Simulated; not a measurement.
**What is wrong with this input? (CuO)**

The input below was meant for crystalline CuO, with r2SCAN, plane waves and PAW.

```yaml
crystal:
  lattice:
    - [2.34465, -1.7134, 0.0]
    - [2.34465, 1.7134, 0.0]
    - [-0.86055, 0.0, 5.05944]
  atoms:
    - { symbol: Cu, position: [0.0032, 0.4968, 0.0], spin: 0.7 }
    - { symbol: Cu, position: [0.4968, 0.0032, 0.5], spin: 0.7 }
    - { symbol: O, position: [0.5714, 0.4056, 0.2537], spin: 0.35 }
    - { symbol: O, position: [0.4056, 0.5714, 0.7537], spin: 0.35 }
basis:
  ecutwfc: 500
kpoints:
  mp_grid: { grid: [16, 16, 8] }
hamiltonian:
  xc: r2scan
scf:
  occupations: { method: fermi_dirac, width: 0.5 }
output:
  forces: true
  stress: true
  eigenvalues: true
  populations: true
magnetization:
  spin_polarized: true
```

Command:

```bash
dft run input.yaml --threads 1 --pin off --max-ram 2560MiB --backend cpu --events-out ev --progress --plain --runs-dir out
```

From the log (HF is the Harris–Foulkes energy, dr2 the density residual in eV):

```text
PAW frozen core: Cu, regenerated for the run's functional (the file was generated under x = pbe(κ = 0.804, μ = 0.2195), c = pbe(β = 0.0667))
PAW frozen core: O, regenerated for the run's functional (the file was generated under x = pbe(κ = 0.804, μ = 0.2195), c = pbe(β = 0.0667))
Initial density: superposition of atomic densities
Starting moments: Σ|m| = 2.1 μB on 4 of 4 sites
SCF iter   1: HF=-14397.202220 eV  Δρ=6.17e-2 (↑4.59e-2 ↓6.17e-2) dr2=3.74e-1  dr2_τ=2.82e-2  dr2_m=8.37e-1  M=0.730 μB ∫|m|=0.825 μB
spin=Collinear: Kerker preconditioning applied to the charge; magnetization (m = ρ↑ − ρ↓) channel mixes plain (no charge-response kernel on spin).
SCF iter   2: HF=-14397.510458 eV  Δρ=4.28e-2 (↑4.28e-2 ↓3.66e-2) dr2=2.20e-1  dr2_τ=8.34e-3  dr2_m=4.35e-1  M=0.683 μB ∫|m|=0.764 μB  κ⁻¹=1.0e0(r=1)
SCF iter   3: HF=-14397.685098 eV  Δρ=3.38e-2 (↑3.38e-2 ↓2.84e-2) dr2=1.53e-1  dr2_τ=4.95e-3  dr2_m=2.59e-1  M=0.629 μB ∫|m|=0.709 μB  κ⁻¹=2.2e-2(r=2)
SCF iter   4: HF=-14397.890875 eV  Δρ=2.33e-2 (↑2.33e-2 ↓1.57e-2) dr2=2.90e-2  dr2_τ=1.33e-3  dr2_m=1.37e-1  M=0.602 μB ∫|m|=0.680 μB  κ⁻¹=1.4e-4(r=3)
   ...
SCF iter  25: HF=-14397.944312 eV  Δρ=1.99e-6 (↑1.99e-6 ↓8.32e-7) dr2=1.09e-9  dr2_τ=1.28e-11  dr2_m=5.37e-10  M=0.000 μB ∫|m|=0.000 μB  κ⁻¹=1.8e-6(r=8)
SCF iter  26: HF=-14397.944312 eV  Δρ=7.38e-7 (↑7.38e-7 ↓7.16e-7) dr2=4.61e-11  dr2_τ=2.13e-12  dr2_m=1.79e-10  M=0.000 μB ∫|m|=0.000 μB  κ⁻¹=4.5e-7(r=8)
SCF iter  27: F=-14397.944312 eV  HF=-14397.944312 eV  Δρ=2.12e-7 (↑1.29e-7 ↓2.12e-7) dr2=1.74e-11  dr2_τ=2.51e-13  dr2_m=3.25e-12  M=0.000 μB ∫|m|=0.000 μB
SCF 1 converged in 27 iterations: F = -14397.944312 eV  dr2 = 1.74e-11
WARN: the starting moments were not kept: the SCF closed with an absolute magnetisation of 2.8e-5 μB, where they sum to 2.1 μB in size (4 sites). That is at most 0.1 of that sum. Measured as dr2_m measures the in/out step, that magnetisation stands 5.8e-10 eV from none, at or under the dr2_threshold of 1.0e-7 eV: it is no larger than a step whose dr2_m would equal this threshold. The system may hold no moment …
this state was not tested for a lower state beside it, because the mixer in use, unlike msr1, does not test its closes by its own steps (another_mixer; see scf.mixing.algorithm and scf.lower_state_search)
SCF converged after 27 iterations
Magnetization: 0.0000 μB (25.0000 up, 25.0000 down)
Absolute magnetization: 0.0000 μB (∫|ρ↑−ρ↓|, with the PAW one-centre terms)
Per-site moments (μB) at R_I (Å): [(8.3455e-6, 0.7868), (8.3455e-6, 0.7868), (3.8899e-6, 0.7868), (3.8899e-6, 0.7868)]
Free energy (F): -14397.944312 eV
E sigma→0 (E₀):  -14397.154315 eV
Entropy (-TS):   -1.579995 eV (-394.999 meV/atom)
Fermi energy:    12.082565 eV
--- Forces (eV/Å), atoms counted from 1 ---
  atom   1  Cu    -0.62113618     0.30829060     0.24478210
  atom   2  Cu    -0.62113618    -0.30829060     0.24478210
  atom   3  O      0.62113655     0.17845303    -0.24477746
  atom   4  O      0.62113655    -0.17845303    -0.24477746
--- Stress (GPa, compression-positive) ---
        1.005608      -0.000000      -0.893779
       -0.000000       1.959844       0.000000
       -0.893779       0.000000       1.849097
  P = ⅓ Tr σ = 1.6048 GPa (16.048 kbar)
```

**Question.** What is the cause?
A. Spin-orbit coupling without non-collinear spin
B. An unconverged density accepted at the iteration limit
C. A cutoff far under the potentials' need
D. Lattice vectors converted from bohr twice
E. A smearing that washes the moments out

**Answer.** E. A wide smearing acts like a high electronic temperature and shrinks the moments. The cure is a narrower smearing.

The change to the input:

```diff
 scf:
-  occupations: { method: fermi_dirac, width: 0.5 }
+  occupations: { method: gaussian, width: 0.1 }
```

Result of the mended run: a pressure of 0.14 GPa, a largest force of 0.801 eV/Å, no gap, site moments (μB) Cu +0.64 (×2), O +0.32 (×2). The faulty run's energy lay 15.7 meV per atom higher. The faulty run also carried warnings: seeded moment not kept; stability check not made.

The mended run took 9.4 min on 1 thread of Oxide Virtual Turin-like Processor (Zen 5), with other jobs on the host, peak memory 1.5 GiB.